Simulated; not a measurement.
YCu:

```
CELL_PARAMETERS angstrom
3.45812 0.00000 0.00000
0.00000 3.45812 0.00000
0.00000 0.00000 3.45812
ATOMIC_POSITIONS crystal
Y 0.00000 0.00000 0.00000
Cu 0.50000 0.50000 0.50000
```

The cell comes from a database or a generator and needn't be the stable form of this composition.

* Program: an electronic-structure code
* Task: single point
* Functional: PBE
* Potentials or basis: built-in PAW
* Cutoff: 420 eV (not typed: the program's choice for these potentials)
* k mesh: 8 × 8 × 8
* Occupations: fermi-dirac, width 0.05 eV
* Spin: no spin polarisation

On this cell: pressure 1.4 GPa; largest force zero by symmetry; band gap on the k mesh none (metal or under the smearing width).

The same run follows on a disturbed copy (atoms moved at random, drawn with an rms of 0.05 Å):

```
CELL_PARAMETERS angstrom
3.45812 0.00000 0.00000
0.00000 3.45812 0.00000
0.00000 0.00000 3.45812
ATOMIC_POSITIONS crystal
Y 0.00816 0.99198 0.01495
Cu 0.50443 0.50978 0.49062
```

**Question.** What changes?

**Answer.** The energy (extrapolated to zero smearing) moves by +7.9 meV/atom; pressure 1.6 GPa; largest force 0.303 eV/Å; band gap on the k mesh none (metal or under the smearing width).

Forces on the atoms (eV/Å):
```
Y   -0.038  0.178 -0.242
Cu   0.038 -0.178  0.242
```

Stress tensor (GPa, compression positive):
```
 1.61 -0.03  0.04
-0.03  1.59 -0.20
 0.04 -0.20  1.58
```

Of two timed runs behind this (PBE single point; inputs of 2 atoms), the shorter took 0.88 s of wall time and the longer 5.9 s, on 2 threads of Arm Neoverse V2. Launch command: `dft run input.yaml --threads 2 --pin off --max-ram 5120MiB --backend cpu --events-out ev --progress --plain --runs-dir out`. The hosts were shared, and the program was a development build.
